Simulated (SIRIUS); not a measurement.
A run of SIRIUS 7.10.0:

sirius.json

```json
{
  "control": {
    "processing_unit": "cpu",
    "verbosity": 2,
    "num_bands_to_print": 23,
    "print_forces": true,
    "print_stress": true
  },
  "parameters": {
    "electronic_structure_method": "pseudopotential",
    "xc_functionals": ["XC_GGA_X_PBE", "XC_GGA_C_PBE"],
    "gk_cutoff": 9.2,
    "pw_cutoff": 18.4,
    "ngridk": [7, 7, 5],
    "shiftk": [0, 0, 0],
    "smearing": "fermi_dirac",
    "smearing_width": 0.0018374661,
    "num_bands": 23,
    "num_mag_dims": 0,
    "num_dft_iter": 100,
    "energy_tol": 1e-08,
    "density_tol": 1e-06
  },
  "iterative_solver": {
    "type": "davidson",
    "min_tolerance": 1e-09,
    "tolerance_scale": [0.1, 0.25]
  },
  "mixer": {
    "type": "anderson",
    "beta": 0.7,
    "max_history": 8
  },
  "settings": {
    "tol_ne": 1e-10,
    "pseudo_grid_cutoff": 6.5
  },
  "unit_cell": {
    "lattice_vectors": [
      [3.125837556718, -4.425007259863, 0.0],
      [3.125837556718, 4.425007259863, 0.0],
      [0.0, 0.0, 7.865839484843]
    ],
    "atom_coordinate_units": "lattice",
    "atom_types": ["Ta", "Ru"],
    "atom_files": {
      "Ru": "Ru.json",
      "Ta": "Ta.json"
    },
    "atoms": {
      "Ta": [
        [0.5, 0.5, 0.5]
      ],
      "Ru": [
        [0.0, 0.0, 0.0]
      ]
    }
  }
}
```

Potentials or basis: SPMS 1.0 PBE (norm-conserving).

The run is started by

```console
$ upf_to_json 44_Ru_16_2.3_2.5_pbe_n_v1.0.upf
$ upf_to_json 73_Ta_13_2.2_2.6_pbe_n_v1.0.upf
$ OMP_NUM_THREADS=1 sirius.scf --input=sirius.json --output=out.json --task=0
```

Hardware: 1 thread of Arm Neoverse V2 (shared host).

Question: How long does it take, and how much memory?

Answer: It took 66 s on 1 thread of Arm Neoverse V2 (shared host), peak memory 0.47 GiB. Counts: scf iterations 12, k points 48, plane waves 2823, bands 23.
